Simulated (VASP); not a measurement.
# C3N4 (P-6m2) in VASP: further runs, part 2 of 2

VASP 6.6.1.

## Step 3: Electric field gradients, r2SCAN

The input, POSCAR:

```
C3N4
1.0
    7.1345423322      0.0000000000      0.0000000000
   -3.5672711661      6.1786949041      0.0000000000
    0.0000000000      0.0000000000      7.0398900000
C N
12 16
Direct
    0.0951920000      0.5475960000      0.0000000000
    0.4524040000      0.9048080000      0.0000000000
    0.4524040000      0.5475960000      0.0000000000
    0.7793750000      0.5587500000      0.0000000000
    0.7793750000      0.2206250000      0.0000000000
    0.4412500000      0.2206250000      0.0000000000
    0.1124745000      0.2249490000      0.5000000000
    0.1124745000      0.8875255000      0.5000000000
    0.7750510000      0.8875255000      0.5000000000
    0.7863990000      0.2136010000      0.5000000000
    0.4272020000      0.2136010000      0.5000000000
    0.7863990000      0.5727980000      0.5000000000
    0.3333333333      0.6666666667      0.0000000000
    0.6684290000      0.0052730000      0.0000000000
    0.3368440000      0.3315710000      0.0000000000
    0.9947270000      0.6631560000      0.0000000000
    0.6666666667      0.3333333333      0.0000000000
    0.0019530000      0.3297450000      0.5000000000
    0.3277920000      0.9980470000      0.5000000000
    0.6702550000      0.6722080000      0.5000000000
    0.0000000000      0.0000000000      0.5000000000
    0.6666666667      0.3333333333      0.5000000000
    0.9947270000      0.3315710000      0.0000000000
    0.3368440000      0.0052730000      0.0000000000
    0.6684290000      0.6631560000      0.0000000000
    0.6702550000      0.9980470000      0.5000000000
    0.3277920000      0.3297450000      0.5000000000
    0.0019530000      0.6722080000      0.5000000000
```

The input, INCAR.step1:

```
PREC = Accurate
ENCUT = 520
ISMEAR = -1
SIGMA = 0.02
LREAL = Auto
LASPH = True
NELM = 60
NBANDS = 84
GGA = PE
ALGO = Normal
EDIFF = 1E-4
LWAVE = True
LCHARG = False
```

The input, INCAR.step2:

```
PREC = Accurate
ENCUT = 520
EDIFF = 1E-8
ISMEAR = -1
SIGMA = 0.02
LREAL = Auto
LASPH = True
NELM = 60
ALGO = Normal
ISIF = 2
LWAVE = False
LCHARG = False
METAGGA = R2SCAN
LMIXTAU = True
LEFG = True
NBANDS = 84
ISTART = 1
```

The input, KPOINTS:

```
Automatic mesh
0
Gamma
  5 5 4
```

Potentials or basis: VASP PAW PBE potentials, release 64 (C, N).

Started as:

```sh
cat potpaw_PBE.64/C/POTCAR potpaw_PBE.64/N/POTCAR > POTCAR
cp INCAR.step1 INCAR
mpirun -np 1 vasp_std > vasp.out
cp INCAR.step2 INCAR
mpirun -np 1 vasp_std > vasp.out
```

OUTCAR:

```text
PREC = Accurate
   ENCUT = 520
   EDIFF = 1E-8
   ISMEAR = -1
   LREAL = Auto
   LASPH = True
   NELM = 60
   ISIF = 2
   METAGGA = R2SCAN
   ISTART = 1

 ion  position               nearest neighbor table
   1  0.095  0.548  0.000-  16 1.34  23 1.34  13 1.47
   2  0.452  0.905  0.000-  14 1.34  24 1.34  13 1.47
   3  0.452  0.548  0.000-  25 1.34  15 1.34  13 1.47
   4  0.779  0.559  0.000-  16 1.33  25 1.33  17 1.39
   5  0.779  0.221  0.000-  23 1.33  14 1.33  17 1.39
   6  0.441  0.221  0.000-  15 1.33  24 1.33  17 1.39
   7  0.112  0.225  0.500-  18 1.33  27 1.33  21 1.39
   8  0.112  0.888  0.500-  19 1.33  28 1.33  21 1.39
   9  0.775  0.888  0.500-  26 1.33  20 1.33  21 1.39
  10  0.786  0.214  0.500-  18 1.33  26 1.33  22 1.48
  11  0.427  0.214  0.500-  27 1.33  19 1.33  22 1.48
  12  0.786  0.573  0.500-  28 1.33  20 1.33  22 1.48
  13  0.333  0.667  0.000-   1 1.47   2 1.47   3 1.47
  14  0.668  0.005  0.000-   5 1.33   2 1.34
  15  0.337  0.332  0.000-   6 1.33   3 1.34
  16  0.995  0.663  0.000-   4 1.33   1 1.34
  17  0.667  0.333  0.000-   5 1.39   6 1.39   4 1.39
  18  0.002  0.330  0.500-   7 1.33  10 1.33
  19  0.328  0.998  0.500-   8 1.33  11 1.33
  20  0.670  0.672  0.500-   9 1.33  12 1.33
  21  0.000  0.000  0.500-   8 1.39   9 1.39   7 1.39
  22  0.667  0.333  0.500-  10 1.48  11 1.48  12 1.48
  23  0.995  0.332  0.000-   5 1.33   1 1.34
  24  0.337  0.005  0.000-   6 1.33   2 1.34
  25  0.668  0.663  0.000-   4 1.33   3 1.34
  26  0.670  0.998  0.500-   9 1.33  10 1.33
  27  0.328  0.330  0.500-   7 1.33  11 1.33
  28  0.002  0.672  0.500-   8 1.33  12 1.33

  LATTYP: Found a hexagonal cell.
 ALAT       =     7.1345423322
 C/A-ratio  =     0.9867332300

  Lattice vectors:

 A1 = (   7.1345423322,   0.0000000000,   0.0000000000)
 A2 = (  -3.5672711661,   6.1786949041,   0.0000000000)
 A3 = (   0.0000000000,   0.0000000000,   7.0398900000)

[... 1422 lines left out ...]
  energy-cutoff  :      520.00
  volume of cell :      310.33
      direct lattice vectors                 reciprocal lattice vectors
     7.134542332  0.000000000  0.000000000     0.140163160  0.080923238  0.000000000
    -3.567271166  6.178694904  0.000000000     0.000000000  0.161846477  0.000000000
     0.000000000  0.000000000  7.039890000     0.000000000  0.000000000  0.142047674

 POSITION                                       TOTAL-FORCE (eV/Angst)
 -----------------------------------------------------------------------------------
     -1.27427      3.38343      0.00000        -0.227211     -0.131180     -0.000000
      0.00000      5.59053      0.00000         0.000000      0.262361      0.000000
      1.27427      3.38343      0.00000         0.227211     -0.131180     -0.000000
      3.56727      3.45235      0.00000         0.000000     -0.072110     -0.000000
      4.77345      1.36317      0.00000        -0.062449      0.036055     -0.000000
      2.36109      1.36317      0.00000         0.062449      0.036055     -0.000000
[... 20 lines left out ...]
      1.16236      2.03739      3.51994         0.034812     -0.257962      0.000000
     -2.38401      4.15337      3.51994        -0.240807      0.098833     -0.000000
 -----------------------------------------------------------------------------------
    total drift:                                0.000010     -0.000006      0.000000

  FREE ENERGIE OF THE ION-ELECTRON SYSTEM (eV)
  ---------------------------------------------------
  free  energy   TOTEN  =      -257.2530478327 eV

  energy  without entropy=     -257.2530478327  energy(sigma->0) =     -257.25304783

 Electric field gradients (V/A^2)
---------------------------------------------------------------------
 ion       V_xx      V_yy      V_zz      V_xy      V_xz      V_yz
---------------------------------------------------------------------
   1      -6.914   -21.346    28.260    12.497     0.000     0.000
   2     -28.561     0.301    28.260    -0.001     0.000    -0.000
   3      -6.914   -21.346    28.260   -12.499    -0.000    -0.000
   4     -37.452     8.690    28.762    -0.001    -0.000     0.000
   5      -2.845   -25.917    28.762   -19.981    -0.000     0.000
   6      -2.845   -25.917    28.762    19.980    -0.000     0.000
[... 20 lines left out ...]
  27      56.379   -94.566    38.187     1.973    -0.000    -0.000
  28     -58.539    20.352    38.187    64.373    -0.000     0.000
---------------------------------------------------------------------

 Electric field gradients after diagonalization (V/A^2)
 (convention: |V_zz| > |V_xx| > |V_yy|)
----------------------------------------------------------------------
 ion       V_xx      V_yy      V_zz     asymmetry (V_yy - V_xx)/ V_zz
----------------------------------------------------------------------
   1      28.260     0.301   -28.561       0.979
   2      28.260     0.301   -28.561       0.979
   3      28.260     0.302   -28.562       0.979
   4      28.762     8.690   -37.452       0.536
   5      28.762     8.691   -37.453       0.536
   6      28.762     8.690   -37.452       0.536
[... 20 lines left out ...]
  27      56.405    38.187   -94.591       0.193
  28      56.404    38.187   -94.591       0.193
----------------------------------------------------------------------

           NMR quadrupolar parameters

 Cq : quadrupolar parameter    Cq=e*Q*V_zz/h
 eta: asymmetry parameters     (V_yy - V_xx)/ V_zz
 Q  : nuclear electric quadrupole moment in mb (millibarn)
----------------------------------------------------------------------
 ion       Cq(MHz)       eta       Q (mb)
----------------------------------------------------------------------
   1      -0.069       0.979       1.000
   2      -0.069       0.979       1.000
   3      -0.069       0.979       1.000
   4      -0.091       0.536       1.000
   5      -0.091       0.536       1.000
   6      -0.091       0.536       1.000
[... 20 lines left out ...]
  27      -0.229       0.193       1.000
  28      -0.229       0.193       1.000
----------------------------------------------------------------------
```

OSZICAR.step1:

```text
N       E                     dE             d eps       ncg     rms          rms(c)
DAV:   1     0.788592955861E+03    0.78859E+03   -0.66613E+04  2520   0.142E+03
DAV:   2    -0.182555330058E+03   -0.97115E+03   -0.92648E+03  3228   0.337E+02
DAV:   3    -0.251983153319E+03   -0.69428E+02   -0.68566E+02  2992   0.947E+01
DAV:   4    -0.253462051390E+03   -0.14789E+01   -0.14743E+01  3360   0.143E+01
DAV:   5    -0.253492521204E+03   -0.30470E-01   -0.30431E-01  3104   0.191E+00    0.287E+01
DAV:   6    -0.237748881310E+03    0.15744E+02   -0.41451E+01  2952   0.236E+01    0.143E+01
DAV:   7    -0.236270969433E+03    0.14779E+01   -0.57231E+00  3016   0.874E+00    0.854E+00
DAV:   8    -0.235848038170E+03    0.42293E+00   -0.18293E+00  2944   0.447E+00    0.203E+00
DAV:   9    -0.235826730184E+03    0.21308E-01   -0.13513E-01  3192   0.169E+00    0.779E-01
DAV:  10    -0.235830239845E+03   -0.35097E-02   -0.27356E-02  2936   0.608E-01    0.216E-01
DAV:  11    -0.235830996273E+03   -0.75643E-03   -0.25792E-03  3136   0.203E-01    0.781E-02
DAV:  12    -0.235831341102E+03   -0.34483E-03   -0.41024E-04  2680   0.893E-02    0.418E-02
DAV:  13    -0.235831433853E+03   -0.92751E-04   -0.92522E-05  2072   0.415E-02
   1 F= -.23583143E+03 E0= -.23583143E+03  d E =-.309573E-12
```

It took 50 min on 1 thread of Intel Xeon Platinum 8559C (Emerald Rapids), shared host; peak memory 0.55 GiB.

What came out:

```yaml
Free_energy: -257.2530 eV
Pressure: -3.5 GPa
Largest_force: 0.291 eV/Å
Band_gap_on_the_k_mesh: 1.55 eV, indirect (least direct gap 1.70 eV)
```

Forces in eV/Å, atoms in the order of the input:
```
C   -0.227 -0.131  0.000
C    0.000  0.262  0.000
C    0.227 -0.131  0.000
C    0.000 -0.072  0.000
C   -0.062  0.036  0.000
C    0.062  0.036  0.000
C    0.000 -0.087  0.000
C   -0.075  0.044  0.000
C    0.075  0.044  0.000
C    0.252 -0.145  0.000
C   -0.252 -0.145  0.000
C    0.000  0.291  0.000
N    0.000  0.000  0.000
N   -0.217  0.134  0.000
N    0.225  0.121  0.000
N   -0.007 -0.255  0.000
N    0.000  0.000  0.000
N   -0.035 -0.258  0.000
N   -0.206  0.159  0.000
N    0.241  0.099  0.000
N    0.000  0.000  0.000
N    0.000  0.000  0.000
N   -0.225  0.121  0.000
N    0.217  0.134  0.000
N    0.007 -0.255  0.000
N    0.206  0.159  0.000
N    0.035 -0.258  0.000
N   -0.241  0.099  0.000
```

Levels at points of the mesh, in eV from the valence-band top:
```
           k point  band 60  band 61  band 62  band 63  band 64  band 65  band 66  band 67  band 68  band 69
(0.00, 0.00, 0.00)    -0.62    -0.62    -0.40    -0.05     0.00     2.51     2.51     2.87     2.87     3.29
(0.00, 0.00, 0.50)    -0.65    -0.62    -0.62    -0.03     0.00     2.67     2.67     2.68     2.68     3.43
```

Electric field gradients, principal values (V/Å²):
```
atom     Vxx     Vyy      Vzz
 1 C   0.301  28.260  -28.561
 2 C   0.301  28.260  -28.561
 3 C   0.302  28.260  -28.562
 4 C   8.690  28.762  -37.452
 5 C   8.691  28.762  -37.453
 6 C   8.690  28.762  -37.452
 7 C   7.611  29.537  -37.148
 8 C   7.611  29.538  -37.149
 9 C   7.611  29.537  -37.148
10 C   2.516  26.908  -29.424
11 C   2.514  26.908  -29.422
12 C   2.514  26.908  -29.422
13 N  41.201  41.203  -82.404
14 N  37.450  56.979  -94.429
15 N  37.450  56.979  -94.429
16 N  37.450  56.979  -94.429
17 N  11.858  11.862  -23.720
18 N  38.186  56.404  -94.591
19 N  38.187  56.404  -94.591
20 N  38.187  56.405  -94.591
21 N  11.342  11.347  -22.689
22 N  41.214  41.215  -82.429
23 N  37.450  56.979  -94.429
24 N  37.450  56.979  -94.429
25 N  37.450  56.979  -94.429
26 N  38.186  56.404  -94.591
27 N  38.187  56.405  -94.591
28 N  38.187  56.404  -94.591
```

Caveat: the PAW data sets were made with another functional, which shifts forces and pressure a little; an odd mesh through Γ misses points on the zone boundary, where band edges often lie.
